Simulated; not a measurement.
Runs of the program on Ag. Symmetry: Fm-3m, No. 225, cubic system. The conventional cell has a = 4.085 Å, b = 4.085 Å, c = 4.085 Å, α = 90.00°, β = 90.00°, γ = 90.00°. Ag (site symmetry m-3m) has 12 Ag at 2.89 Å as nearest neighbours.

| level | pressure (GPa) |
| --- | --- |
| PBEsol | -2.9 |
| LDA | (a) |
| PBE | 4.4 |
| r2SCAN | 1.2 |

Alike in all rows: task band structure; potentials or basis all-electron LAPW, scalar-relativistic; no spin polarisation; cell as given; k mesh 11 × 11 × 11; cutoff (eV) 240; smearing fermi-dirac 0.05 eV; basis error allowed 0.001 eV/atom.

**Question.** Estimate the missing entries.

**Answer.** (a) -7.6.

Run times: 4 timed runs behind this took 3.5 to 4.4 s of wall time each, on one thread of Intel Xeon 6975P-C (Granite Rapids). The hosts were shared with other jobs. The program was a development build.
